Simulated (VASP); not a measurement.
Crystal: InPt3.

```
In Pt
1.0
     4.01861    0.00000    0.00000
     0.00000    4.01861    0.00000
     0.00000    0.00000    4.01861
In Pt
1 3
Cartesian
  0.0000 0.0000 0.0000
  0.0000 2.0093 2.0093
  2.0093 0.0000 2.0093
  2.0093 2.0093 0.0000
```

The cell comes from a database or a generator and needn't be the stable form of this composition.

```yaml
Program: VASP 6.6.1
Task: relaxation of cell and atoms
Functional: PBE
Potentials_or_basis: VASP PAW PBE potentials, release 64 (In_d, Pt)
Cutoff: 600 eV
k_mesh: 4 × 4 × 4
Occupations: gaussian, width 0.1 eV
Spin: no spin polarisation
```

At the start: pressure 4.2 GPa; volume 16.22 Å³/atom.

How do energy, volume and symmetry change on relaxing?

Over 3 steps the energy falls by 4.3 meV/atom and the volume is 16.56 Å³/atom (+2.1 %); space group Pm-3m (No. 221, to 0.05 Å).

Step by step:
```
step  energy change (eV)  largest force (eV/Å)  pressure (GPa)  volume (Å³)
   1              0.0000                0.0000            4.23        64.90
   2              0.0485                0.0000           -7.21        69.00
   3             -0.0171                0.0000           -0.05        66.24
```

Final structure:
```xyz
4
Lattice="4.0461 0.0000 0.0000 0.0000 4.0461 0.0000 0.0000 0.0000 4.0461" Properties=species:S:1:pos:R:3 pbc="T T T"
In    0.0000    0.0000    0.0000
Pt    0.0000    2.0231    2.0231
Pt    2.0231    0.0000    2.0231
Pt    2.0231    2.0231    0.0000
```

Caveat: the k mesh is coarse (spacing up to 0.39 Å⁻¹), so the values aren't converged.

Cost: the PBE cell relaxation behind this (4 atoms in its input) needed 28 s of wall time on one MPI rank of Intel Xeon Platinum 8488C (Sapphire Rapids). Command: `mpirun -np 1 vasp_std > vasp.out`. The host was shared, so the time is rough.
